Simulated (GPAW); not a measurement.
The system is HfN.

```
Hf N
1.0
     0.00000    2.25600    2.25600
     2.25600    0.00000    2.25600
     2.25600    2.25600    0.00000
Hf N
1 1
Direct
  0.00000 0.00000 0.00000
  0.50000 0.50000 0.50000
```

```yaml
Program: GPAW 26.7.0
Task: relaxation of cell and atoms
Functional: PBE
Potentials_or_basis: GPAW PAW data sets (gpaw-data 1.2.1)
Cutoff: 800 eV
Basis: pw
k_mesh: 10 × 10 × 10
Occupations: fermi-dirac, width 0.05 eV
Spin: no spin polarisation
```

At the start: pressure 6.7 GPa; volume 11.48 Å³/atom.

Problem. Where does the relaxation end?

Solution. Over 3 steps the energy falls by 6.5 meV/atom and the volume is 11.75 Å³/atom (+2.3 %); space group Fm-3m (No. 225, to 0.05 Å).

Step by step:
```
step  energy change (eV)  largest force (eV/Å)  pressure (GPa)  volume (Å³)
   1              0.0000                0.0000            6.72        22.96
   2             -0.0085                0.0000            3.69        23.20
   3             -0.0130                0.0000            0.10        23.50
```

Final structure:
```xyz
2
Lattice="0.0000 2.2735 2.2735 2.2735 0.0000 2.2735 2.2735 2.2735 0.0000" Properties=species:S:1:pos:R:3 pbc="T T T"
Hf    0.0000    0.0000    0.0000
N     2.2735    2.2735    2.2735
```

Caveat: the real-space grid changes only in steps as the cell moves.

Time and hardware: the PBE cell relaxation behind this (2 atoms in its input) took 60 s (wall time) on one thread of Arm Neoverse V1. The host was shared with other jobs.
